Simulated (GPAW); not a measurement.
# AlAs (F-43m) in GPAW: settings compared

The runs below take AlAs through equation of state, with PBEsol+D4, PBEint.

Everything below comes from runs of GPAW 26.7.0. Logs are shortened: lines on timing, memory, paths and dates and some standing lists are left out, and cuts for length are marked. The log counts tension as positive stress, the text compression.

### 1 Starting point

Symmetry: F-43m, No. 216, cubic system. The conventional cell has a = 5.661 Å, b = 5.661 Å, c = 5.661 Å, α = 90.00°, β = 90.00°, γ = 90.00°. As (site symmetry -43m) is surrounded by 4 Al at 2.45 Å. Al (site symmetry -43m) is surrounded by 4 As at 2.45 Å.

### 2 Equation of state, PBEsol+D4

File run.py:

```python
from ase.calculators.mixing import SumCalculator
from ase.eos import EquationOfState
from ase.io import Trajectory
from ase.spacegroup import crystal
from ase.units import GPa
from dftd4.ase import DFTD4
from gpaw import GPAW, PW, setup_paths

setup_paths.insert(0, '.')

# As 4c
# Al 4a
atoms = crystal(['As', 'Al'],
                basis=[[0.25, 0.25, 0.25],
                       [0.0, 0.0, 0.0]],
                spacegroup=216, setting=1,  # F-43m
                cellpar=[5.6608, 5.6608, 5.6608, 90.0, 90.0, 90.0],
                primitive_cell=True)

traj = Trajectory('eos.traj', 'w')
volumes, energies = [], []
for x in [0.94, 0.96, 0.98, 1.0, 1.02, 1.04, 1.06]:
    a = atoms.copy()
    a.set_cell(atoms.cell * x**(1 / 3), scale_atoms=True)
    calc = GPAW(mode=PW(600),
                xc='PBEsol',
                kpts={'size': (8, 8, 8), 'gamma': True},
                occupations={'name': 'fermi-dirac', 'width': 0.05},
                nbands=11,
                convergence={'density': 1e-05, 'energy': 1e-05},
                maxiter=150,
                txt=f'eos-{x:.2f}.txt')
    a.calc = SumCalculator([calc, DFTD4(method='pbesol')])
    energies.append(a.get_potential_energy())
    volumes.append(a.get_volume())
    p = -a.get_stress()[:3].mean() / GPa
    calc.write(f'eos-{x:.2f}.gpw')
    traj.write(a)
    print(f'{x:.2f} {volumes[-1]:10.4f} A^3 {energies[-1]:14.6f} eV {p:9.3f} GPa', flush=True)

v0, e0, B = EquationOfState(volumes, energies, eos='birchmurnaghan').fit()
print(f'V0 = {v0:.4f} A^3, E0 = {e0:.6f} eV, B0 = {B / GPa:.2f} GPa')
```

Potentials or basis: PAW data sets generated in the run's folder for this functional, pw.

Started as:

```bash
$ gpaw-setup -f PBEsol Al As
$ OMP_NUM_THREADS=1 python run.py
```

Log:

```text
__  _  _
 | _ |_)|_||  |
 |__||  | ||/\| - 26.7.0

Input parameters:
  mode=PW(ecut=600.0),
  convergence={'density': 1e-05, 'energy': 1e-05},
  kpts=MonkhorstPack(size=(8, 8, 8), gamma=True),
  maxiter=150,
  nbands=11,
  occupations=Occupations(name='fermi-dirac', width=0.05),
  xc=XC(name='PBEsol')

Diagonalizing LCAO Hamiltonian
Converting LCAO to pw mode

           As

       Al

Atoms  # Å, Bohr magnetons
|   | symbol |        x |        y |        z |    initial magnetic moments |
|---|--------|----------|----------|----------|-----------------------------|
| 0 |     As | 1.386310 | 1.386310 | 1.386310 | ( 0.0000,  0.0000,  0.0000) |
| 1 |     Al | 0.000000 | 0.000000 | 0.000000 | ( 0.0000,  0.0000,  0.0000) |

Unit cell  # Å
| periodic |        x |        y |        z |  lengths |    angles |
|----------|----------|----------|----------|----------|-----------|
|      yes | 0.000000 | 2.772621 | 2.772621 | 3.921078 | 60.000000 |
|      yes | 2.772621 | 0.000000 | 2.772621 | 3.921078 | 60.000000 |
|      yes | 2.772621 | 2.772621 | 0.000000 | 3.921078 | 60.000000 |

Number of symmetries: 24
Symmetry operations  # r_c * U_cc + t_c -> r_c
|    | kind |            matrix            |
|----|------|------------------------------|
|  0 |  E   |  1, 0, 0,  0, 1, 0,  0, 0, 1 |
|  1 |  σ   |  1, 0, 0,  0, 0, 1,  0, 1, 0 |
|  2 |  σ   |  1, 0,-1,  0, 1,-1,  0, 0,-1 |
|  3 |  C3  |  1, 0,-1,  0, 0,-1,  0, 1,-1 |
|  4 |  C3  |  1,-1, 0,  0,-1, 1,  0,-1, 0 |
|  5 |  σ   |  1,-1, 0,  0,-1, 0,  0,-1, 1 |
|  6 |  σ   |  0, 1, 0,  1, 0, 0,  0, 0, 1 |
|  7 |  C3  |  0, 1, 0,  0, 0, 1,  1, 0, 0 |
|  8 |  C2  |  0, 1,-1,  1, 0,-1,  0, 0,-1 |
|  9 |  S4  |  0, 1,-1,  0, 0,-1,  1, 0,-1 |
| 10 |  C3  |  0, 0, 1,  1, 0, 0,  0, 1, 0 |
| 11 |  σ   |  0, 0, 1,  0, 1, 0,  1, 0, 0 |
| 12 |  S4  |  0, 0,-1,  1, 0,-1,  0, 1,-1 |
| 13 |  C3  |  0, 0,-1,  0, 1,-1,  1, 0,-1 |
| 14 |  S4  |  0,-1, 1,  1,-1, 0,  0,-1, 0 |
| 15 |  C2  |  0,-1, 1,  0,-1, 0,  1,-1, 0 |
| 16 |  C3  |  0,-1, 0,  1,-1, 0,  0,-1, 1 |
| 17 |  S4  |  0,-1, 0,  0,-1, 1,  1,-1, 0 |
| 18 |  S4  | -1, 1, 0, -1, 0, 1, -1, 0, 0 |
| 19 |  C3  | -1, 1, 0, -1, 0, 0, -1, 0, 1 |
| 20 |  C3  | -1, 0, 1, -1, 1, 0, -1, 0, 0 |
| 21 |  S4  | -1, 0, 1, -1, 0, 0, -1, 1, 0 |
| 22 |  σ   | -1, 0, 0, -1, 1, 0, -1, 0, 1 |
| 23 |  C2  | -1, 0, 0, -1, 0, 1, -1, 1, 0 |

BZ-sampling:
  Number of BZ points: 512
  Number of IBZ points: 29

  Monkhorst-Pack size: [8, 8, 8]
  Monkhorst-Pack shift: [0.0625, 0.0625, 0.0625]

K-points  # in reciprocal-cell coordinates
|     |                                coordinates |     weight |
|-----|--------------------------------------------|------------|
|   0 | (  0.00000000,   0.00000000,   0.00000000) | 0.00195312 |
|   1 | (  0.12500000,   0.12500000,   0.00000000) | 0.01171875 |
|   2 | (  0.12500000,   0.12500000,   0.12500000) | 0.01562500 |
|   3 | (  0.25000000,   0.12500000,   0.12500000) | 0.02343750 |
|   4 | (  0.25000000,   0.25000000,   0.00000000) | 0.01171875 |
|   5 | (  0.25000000,   0.25000000,   0.12500000) | 0.04687500 |
|   6 | (  0.25000000,   0.25000000,   0.25000000) | 0.01562500 |
|   7 | (  0.37500000,   0.25000000,  -0.37500000) | 0.04687500 |
|   8 | (  0.37500000,   0.25000000,   0.12500000) | 0.04687500 |
|   9 | (  0.37500000,   0.25000000,   0.25000000) | 0.04687500 |
| ... |                                            |            |
|  28 | (  0.50000000,   0.50000000,   0.50000000) | 0.00781250 |

Plane wave coefficients: 1436
Cutoff: 600.0 eV

Spin-components: 1 (collinear spins)
Bands:           11
Projectors:      10
Spin-degeneracy: 2
Datatype:        complex128

Parallelization:
  kpt:    1
  domain: 1
  band:   1

Density:
  Valence electrons: 8.0
  Components: 1
  Grid points: [24 24 24]
  Charge: 0.0  # |e|

Potential:
  Grid points: [24 24 24]

species:
  As:
    name:    Arsenic
    Z:       33.0
    valence: 5
    core:    28
    charge:  0.0  # [|e|]
    compensation charges:
      type: gauss
      rc: 0.33  # [Å]
      lmax: 2
    cutoffs:
      filter: 1.87  # [Å]
      core: 2.96  # [Å]
    projectors
    | kind |    occ | energy [eV] | rcut [Å] |
    |------|--------|-------------|----------|
    |   4s |  2.000 |     -14.495 |    1.058 |
    |   4p |  3.000 |      -5.197 |    1.058 |
    |    s |        |      12.716 |    1.058 |
    |    p |        |      22.014 |    1.058 |
    |    d |        |       0.000 |    1.058 |

    Using partial waves for As as LCAO basis

  Al:
    name:    Aluminium
    Z:       13.0
    valence: 3
    core:    10
    charge:  0.0  # [|e|]
    compensation charges:
      type: gauss
      rc: 0.34  # [Å]
      lmax: 2
    cutoffs:
      filter: 1.91  # [Å]
      core: 2.36  # [Å]
    projectors
    | kind |    occ | energy [eV] | rcut [Å] |
    |------|--------|-------------|----------|
    |   3s |  2.000 |      -7.715 |    1.085 |
    |   3p |  1.000 |      -2.689 |    1.085 |
    |    s |        |      19.497 |    1.085 |
    |    p |        |      24.522 |    1.085 |
    |    d |        |       0.000 |    1.085 |

    Using partial waves for Al as LCAO basis

Reference energy: -68049.570806  # eV

eigensolver:
  PPCG
  Converge bands: occupied
  niter=2

density mixing:
  MSR1-Mixer
  Pratt-step length: 0.05
  Maximum mixing coefficient: 0.75
  Old densities: 10
  SVD Regularization: 0.005
  Good broyden scale: 1.0
  Trust region scale: 1.0
  Backstep threshold: 4.0
  History deletion threshold: 6.0
  Fourier metric: weight=20.0, sigma=0.015

occupation numbers:
  Fermi-Dirac:
    width: 0.0500  # eV

poisson solver:
  ecut: 4800.0  # eV

xc functional:
  name: PBEsol with 2 nearest neighbor stencil

convergence criteria:
- Maximum integral of absolute [dens]ity change: 1e-05 electrons / valence electron
- Maximum [total energy] change in last 3 cyles: 1e-05 eV / valence electron
- Maximum integral of absolute [eigenst]ate change: 4e-08 eV^2 / valence electron
maximum number of iterations: 150

SCF iterations
|iter     | |      energy | eigst |  dens |
|---------|-|-------------|-------|-------|
|iter:   1| |  -10.157749 | -0.43 |       |
|iter:   2| |  -10.129375 | -2.68 | -0.83 |
|iter:   3| |   -9.989769 | -2.03 | -0.86 |
|iter:   4| |   -9.988434 | -3.41 | -1.49 |
|iter:   5| |   -9.988417 | -4.61 | -2.05 |
|iter:   6| |   -9.988411c| -6.14 | -2.84 |
|iter:   7| |   -9.988411c| -7.86c| -3.85 |
|iter:   8| |   -9.988411c| -7.66c| -4.24 |
|iter:   9| |   -9.988411c| -9.13c| -5.43c|

Converged in 9 steps
Energy contributions relative to reference atoms: (reference = -68049.570806)

Energy contributions:
  Kinetic:          26.005581
  Coulomb:         -22.694878
  Zero:             -0.021521
  External:          0.000000
  Xc:              -13.277594
  Entropy:          -0.000000
  Spinorbit:         0.000000
  ----------------------------
  Free energy:      -9.988411
  Extrapolated:     -9.988411

dipole moment: (-12.918453, -12.918453, -12.918453)  # |e|*Ang

Fermi level: 5.394
Eigenvalues  # (at kpt = [0.000, 0.000, 0.000])
| band index |      eig [eV] | occ [0-2] |
|------------|---------------|-----------|
|          0 |        -7.462 |     2.000 |
|          1 |         4.784 |     2.000 |
|          2 |         4.784 |     2.000 |
|          3 |         4.784 |     2.000 |
|          4 |         7.253 |     0.000 |
|          5 |         9.157 |     0.000 |
|          6 |         9.157 |     0.000 |
|          7 |         9.157 |     0.000 |
|          8 |        13.891 |     0.000 |
|          9 |        13.931 |     0.000 |
|         10 |        13.931 |     0.000 |

Gap: 1.205 eV
Transition (v -> c):
  (s=0, k=0, n=3, [0.00, 0.00, 0.00]) -> (s=0, k=24, n=4, [0.50, 0.50, 0.00])
Direct/indirect transitions are different
Direct gap: 2.469 eV
Transition at: (s=0, k=0, n=3, [0.00, 0.00, 0.00])

Stress tensor  # eV/Ang^3
|         x |         y |         z |
|-----------|-----------|-----------|
| -0.038780 |  0.000000 |  0.000000 |
|  0.000000 | -0.038780 |  0.000000 |
|  0.000000 |  0.000000 | -0.038780 |

# Writing to eos-0.94.gpw (mode='')
```

It took 79 s on 1 thread of Arm Neoverse V1, shared host; peak memory 0.25 GiB.

Results:

| Property | Result |
| --- | --- |
| Equilibrium volume | 22.55 Å³/atom |
| Bulk modulus | 75 GPa |
| Pressure derivative of the bulk modulus | 4.3 |

Energy against volume, from the lowest point:
```tsv
volume (Å³/atom)	energy (meV/atom)
21.314	17.43
21.768	6.64
22.221	0.99
22.675	0.00
23.128	3.18
23.582	10.11
24.035	20.42
```

### 3 Equation of state, PBEint

File run.py:

```python
from ase.eos import EquationOfState
from ase.io import Trajectory, read
from ase.units import GPa
from gpaw import GPAW, PW, setup_paths

setup_paths.insert(0, '.')

atoms = read('AlAs.cif')

traj = Trajectory('eos.traj', 'w')
volumes, energies = [], []
for x in [0.94, 0.96, 0.98, 1.0, 1.02, 1.04, 1.06]:
    a = atoms.copy()
    a.set_cell(atoms.cell * x**(1 / 3), scale_atoms=True)
    calc = GPAW(mode=PW(600),
                xc='GGA_X_PBEINT+GGA_C_PBEINT',
                kpts={'size': (8, 8, 8), 'gamma': True},
                occupations={'name': 'fermi-dirac', 'width': 0.05},
                nbands=11,
                convergence={'density': 1e-05, 'energy': 1e-05},
                maxiter=150,
                txt=f'eos-{x:.2f}.txt')
    a.calc = calc
    energies.append(a.get_potential_energy(force_consistent=True))
    volumes.append(a.get_volume())
    p = -a.get_stress()[:3].mean() / GPa
    calc.write(f'eos-{x:.2f}.gpw')
    traj.write(a)
    print(f'{x:.2f} {volumes[-1]:10.4f} A^3 {energies[-1]:14.6f} eV {p:9.3f} GPa', flush=True)

v0, e0, B = EquationOfState(volumes, energies, eos='birchmurnaghan').fit()
print(f'V0 = {v0:.4f} A^3, E0 = {e0:.6f} eV, B0 = {B / GPa:.2f} GPa')
```

File AlAs.cif:

```cif
data_AlAs
_cell_length_a 4.00279007
_cell_length_b 4.00279007
_cell_length_c 4.00279007
_cell_angle_alpha 60.00000000
_cell_angle_beta 60.00000000
_cell_angle_gamma 60.00000000
_space_group_name_H-M_alt 'P1'
_space_group_name_Hall 'P 1'
_space_group_IT_number 1
loop_
_space_group_symop_operation_xyz
'x,y,z'
loop_
_atom_site_label
_atom_site_type_symbol
_atom_site_symmetry_multiplicity
_atom_site_Wyckoff_symbol
_atom_site_fract_x
_atom_site_fract_y
_atom_site_fract_z
_atom_site_occupancy
As1 As 1 a 0.7500000000 0.7500000000 0.7500000000 1
Al1 Al 1 a 0.0000000000 0.0000000000 0.0000000000 1
```

Potentials or basis: PAW data sets generated in the run's folder for this functional, pw.

Started as:

```bash
$ gpaw-setup -f GGA_X_PBEINT+GGA_C_PBEINT Al As
$ OMP_NUM_THREADS=1 python run.py
```

Log:

```text
__  _  _
 | _ |_)|_||  |
 |__||  | ||/\| - 26.7.0

Input parameters:
  mode=PW(ecut=600.0),
  convergence={'density': 1e-05, 'energy': 1e-05},
  kpts=MonkhorstPack(size=(8, 8, 8), gamma=True),
  maxiter=150,
  nbands=11,
  occupations=Occupations(name='fermi-dirac', width=0.05),
  xc=XC(name='GGA_X_PBEINT+GGA_C_PBEINT')

Diagonalizing LCAO Hamiltonian
Converting LCAO to pw mode

                        As

       Al

Atoms  # Å, Bohr magnetons
|   | symbol |        x |        y |        z |    initial magnetic moments |
|---|--------|----------|----------|----------|-----------------------------|
| 0 |     As | 5.881616 | 3.395753 | 2.401160 | ( 0.0000,  0.0000,  0.0000) |
| 1 |     Al | 0.000000 | 0.000000 | 0.000000 | ( 0.0000,  0.0000,  0.0000) |

Unit cell  # Å
| periodic |        x |        y |        z |  lengths |    angles |
|----------|----------|----------|----------|----------|-----------|
|      yes | 3.921078 | 0.000000 | 0.000000 | 3.921078 | 60.000000 |
|      yes | 1.960539 | 3.395753 | 0.000000 | 3.921078 | 60.000000 |
[... 173 lines left out ...]

Converged in 9 steps
Energy contributions relative to reference atoms: (reference = -68052.513060)

Energy contributions:
  Kinetic:          25.959050
  Coulomb:         -22.601618
  Zero:             -0.027328
  External:          0.000000
  Xc:              -13.022220
  Entropy:          -0.000000
  Spinorbit:         0.000000
  ----------------------------
  Free energy:      -9.692116
  Extrapolated:     -9.692116

dipole moment: (-8.583044, -4.955423, -3.504013)  # |e|*Ang

Fermi level: 5.460
Eigenvalues  # (at kpt = [0.000, 0.000, 0.000])
| band index |      eig [eV] | occ [0-2] |
|------------|---------------|-----------|
|          0 |        -7.384 |     2.000 |
|          1 |         4.848 |     2.000 |
|          2 |         4.848 |     2.000 |
|          3 |         4.848 |     2.000 |
|          4 |         7.374 |     0.000 |
|          5 |         9.221 |     0.000 |
|          6 |         9.221 |     0.000 |
|          7 |         9.221 |     0.000 |
|          8 |        13.971 |     0.000 |
|          9 |        13.971 |     0.000 |
|         10 |        14.029 |     0.000 |

Gap: 1.210 eV
Transition (v -> c):
  (s=0, k=0, n=3, [0.00, 0.00, 0.00]) -> (s=0, k=24, n=4, [0.50, 0.50, 0.00])
Direct/indirect transitions are different
Direct gap: 2.525 eV
Transition at: (s=0, k=0, n=3, [0.00, 0.00, 0.00])

Stress tensor  # eV/Ang^3
|         x |         y |         z |
|-----------|-----------|-----------|
| -0.044284 | -0.000000 |  0.000000 |
|  0.000000 | -0.044284 |  0.000000 |
|  0.000000 |  0.000000 | -0.044284 |

# Writing to eos-0.94.gpw (mode='')
```

stdout:

```text
0.94    42.6286 A^3      -9.692116 eV     7.095 GPa
0.96    43.5356 A^3      -9.726526 eV     5.085 GPa
0.98    44.4426 A^3      -9.750123 eV     3.273 GPa
1.00    45.3496 A^3      -9.763976 eV     1.638 GPa
1.02    46.2566 A^3      -9.769030 eV     0.164 GPa
1.04    47.1636 A^3      -9.766159 eV    -1.165 GPa
1.06    48.0706 A^3      -9.756135 eV    -2.364 GPa
V0 = 46.3671 A^3, E0 = -9.769090 eV, B0 = 70.65 GPa
```

eos-0.96.txt:

```text
SCF iterations
|iter     | |      energy | eigst |  dens |
|---------|-|-------------|-------|-------|
|iter:   1| |   -9.865366 | -0.45 |       |
|iter:   2| |   -9.841037 | -2.69 | -0.84 |
|iter:   3| |   -9.726997 | -2.04 | -0.87 |
|iter:   4| |   -9.726487 | -3.38 | -1.49 |
[... 38 lines left out ...]

Gap: 1.252 eV
Transition (v -> c):
  (s=0, k=0, n=3, [0.00, 0.00, 0.00]) -> (s=0, k=24, n=4, [0.50, 0.50, 0.00])
Direct/indirect transitions are different
Direct gap: 2.357 eV
Transition at: (s=0, k=0, n=3, [0.00, 0.00, 0.00])

Stress tensor  # eV/Ang^3
|         x |         y |         z |
|-----------|-----------|-----------|
| -0.031740 |  0.000000 |  0.000000 |
|  0.000000 | -0.031740 | -0.000000 |
|  0.000000 |  0.000000 | -0.031740 |

# Writing to eos-0.96.gpw (mode='')
```

It took 75 s on 1 thread of Arm Neoverse V1, shared host; peak memory 0.21 GiB.

What came out:

| Quantity | Value |
| --- | --- |
| Equilibrium volume | 23.18 Å³/atom |
| Bulk modulus | 71 GPa |
| Pressure derivative of the bulk modulus | 4.2 |

Energy against volume, from the lowest point:
```csv
volume (Å³/atom),energy (meV/atom)
21.314,38.46
21.768,21.25
22.221,9.45
22.675,2.53
23.128,0.00
23.582,1.44
24.035,6.45
```
